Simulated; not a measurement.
MnI2 under changes of volume

One of the cells (34.071 Å³/atom); the others are scaled copies at fixed shape and fractional positions:

```xyz
3
Lattice="4.1600 0.0000 0.0000 -2.0800 3.6027 0.0000 0.0000 0.0000 6.8200" Properties=species:S:1:pos:R:3 pbc="T T T"
I     2.0800    1.2009    5.1150
I     0.0000    2.4018    1.7050
Mn    0.0000    0.0000    0.0000
```

```yaml
Program: an electronic-structure code
Functional: LDA
Potentials_or_basis: all-electron LAPW, scalar-relativistic
Cutoff: 190 eV (chosen from the basis error)
Basis_error_allowed: 0.002 eV/atom
k_mesh: 7 × 7 × 4
Occupations: fermi-dirac, width 0.05 eV
Spin: collinear spin, ferromagnetic start
Starting_moments: "[0.0, 0.0, 4.0] μB"
```

```csv
volume (Å³/atom),energy over the lowest point (meV/atom),pressure (GPa),gap on the mesh (eV),largest force (eV/Å)
32.026,0.00,-2.3,0.67,0.400
32.708,11.05,-2.9,0.75,0.493
33.389,24.65,-3.5,0.82,0.579
34.071,?,?,?,?
34.752,58.27,-4.4,0.95,0.730
35.433,77.78,-4.8,1.01,0.796
36.115,98.80,-5.1,1.06,0.857
```

What does the run at 34.071 Å³/atom give?

Energy over the lowest point 40.48 meV/atom; pressure -4.0 GPa; gap on the mesh 0.89 eV; largest force 0.657 eV/Å.

Worked out: A Birch-Murnaghan fit of order 3 (a polynomial in V^(-2/3)) to the other rows has no minimum within the range. It gives 40.49 meV/atom at 34.071 Å³/atom, against the run's 40.48, and -dE/dV = -4.0 GPa, against -4.0. A straight line through the other rows of the gap, of slope 3.25 eV per unit of ln V, gives 0.88 eV, against the run's 0.89.

Energies are extrapolated to zero smearing.

Caveats: spin-orbit coupling is left out, which moves the levels of the heavy elements; an odd mesh through Γ misses points on the zone boundary, where band edges often lie; the cell's inner coordinates are idealised or old, which leaves forces on the atoms.

Timing: 7 timed runs behind this (LDA single point; inputs of 3 atoms) took 12 to 14 s of wall time each (median 13 s), on 4 threads of Intel Xeon Platinum 8259CL (Skylake/Cascade Lake). Launch command: `dft run input.yaml --threads 4 --pin off --max-ram 12288MiB --backend cpu --events-out ev --progress --plain --runs-dir out`. The hosts were shared, and the program was a development build.
